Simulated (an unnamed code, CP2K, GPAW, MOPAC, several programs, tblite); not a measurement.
Many methods on one cell: K₂SnCl₆ (Fm-3m)

K₂SnCl₆ (started from an entry of an open crystallographic database), relaxed with r2SCAN+rVV10 in the unnamed code, was computed with several methods. It is cubic, Fm-3m (No. 225); conventional cell a = 9.884 Å, 26.83 Å³ an atom. K is surrounded by 12 Cl at 3.49 Å; Sn is surrounded by 6 Cl at 2.44 Å; Cl is surrounded by 1 Sn at 2.44 Å and 4 K at 3.49 Å. (Simulation; spin polarisation is off.)

```cif
data_structure
_symmetry_space_group_name_H-M 'P 1'
_symmetry_Int_Tables_number 1
_cell_length_a 6.9894
_cell_length_b 6.9894
_cell_length_c 6.9894
_cell_angle_alpha 60.000
_cell_angle_beta 60.000
_cell_angle_gamma 60.000
_cell_volume 241.43
loop_
_atom_site_label
_atom_site_type_symbol
_atom_site_fract_x
_atom_site_fract_y
_atom_site_fract_z
_atom_site_occupancy
K1 K 0.25000 0.25000 0.25000 1
K2 K 0.75000 0.75000 0.75000 1
Sn1 Sn 0.00000 0.00000 0.00000 1
Cl1 Cl 0.75352 0.24648 0.24648 1
Cl2 Cl 0.24648 0.75352 0.24648 1
Cl3 Cl 0.24648 0.75352 0.75352 1
Cl4 Cl 0.75352 0.24648 0.75352 1
Cl5 Cl 0.24648 0.24648 0.75352 1
Cl6 Cl 0.75352 0.75352 0.24648 1
```

Gaps and times are for a single point on this cell; volume and bulk modulus come from each method's own relaxation or energy curve at fixed shape, which is too stiff where a cell has free coordinates or axes. Times are rough, from shared hosts (Arm Neoverse V1), and each method has its own mesh and cell size. A double dagger marks a value from a curve with shape and coordinates held. PM6 (MOPAC), PM7 (MOPAC), GFN1-xTB (tblite), GFN2-xTB (tblite) treat a cluster of cells at its zone centre, which samples few k points: where these miss a band edge, the gap comes out too large for that reason alone. Gaps from k meshes are read at a limited set of points (mesh, symmetry points, PBE's band edges), so each method's own least gap may be somewhat smaller. xTB and the PM methods were fitted mostly to molecules, and can miss a solid's gap by electronvolts. Minimal bases can be far off for gaps. GLLB-SC's gap includes the derivative discontinuity. d marks a direct gap, i an indirect one (no mark: not told apart), a dash a value that wasn't computed or didn't pass its checks.

```json
{"method": "GFN1-xTB (tblite)", "kind": "tight binding", "gap (eV)": "1.35", "own volume (Å³/atom)": "25.55‡", "bulk modulus (GPa)": "36‡", "atoms computed": "36", "processor time": "–"}
{"method": "light PBE (260 eV, its own mesh)", "kind": "light plane-wave", "gap (eV)": "2.40 d", "own volume (Å³/atom)": "–", "bulk modulus (GPa)": "–", "atoms computed": "9", "processor time": "2.5 s"}
{"method": "GFN2-xTB (tblite)", "kind": "tight binding", "gap (eV)": "1.71", "own volume (Å³/atom)": "–", "bulk modulus (GPa)": "–", "atoms computed": "36", "processor time": "–"}
{"method": "PM7 (MOPAC)", "kind": "semi-empirical", "gap (eV)": "9.00", "own volume (Å³/atom)": "24.42‡", "bulk modulus (GPa)": "63‡", "atoms computed": "36", "processor time": "–"}
{"method": "PM6 (MOPAC)", "kind": "semi-empirical", "gap (eV)": "8.24", "own volume (Å³/atom)": "–", "bulk modulus (GPa)": "–", "atoms computed": "36", "processor time": "–"}
{"method": "PBE", "kind": "semilocal", "gap (eV)": "2.42 d", "own volume (Å³/atom)": "–", "bulk modulus (GPa)": "–", "atoms computed": "9", "processor time": "7.9 s"}
{"method": "r2SCAN", "kind": "semilocal", "gap (eV)": "2.89 d", "own volume (Å³/atom)": "–", "bulk modulus (GPa)": "–", "atoms computed": "9", "processor time": "21 s"}
{"method": "PBE/SZV (CP2K)", "kind": "small basis", "gap (eV)": "2.38 d", "own volume (Å³/atom)": "–", "bulk modulus (GPa)": "–", "atoms computed": "9", "processor time": "–"}
{"method": "PBE/DZVP (CP2K)", "kind": "small basis", "gap (eV)": "2.29 d", "own volume (Å³/atom)": "29.01‡", "bulk modulus (GPa)": "31‡", "atoms computed": "9", "processor time": "–"}
{"method": "GLLB-SC (GPAW)", "kind": "model potential", "gap (eV)": "4.55", "own volume (Å³/atom)": "–", "bulk modulus (GPa)": "–", "atoms computed": "9", "processor time": "–"}
```

Against r2SCAN (2.89 eV) the nearest gap at the points sampled is that of PBE (-0.48 eV) and the farthest that of PM7 (MOPAC) (+6.11 eV). r2SCAN is only a yardstick of convenience: semilocal gaps usually lie below measured ones, which GLLB-SC and hybrids aim to mend.

The runs are scalar-relativistic, without spin-orbit coupling.
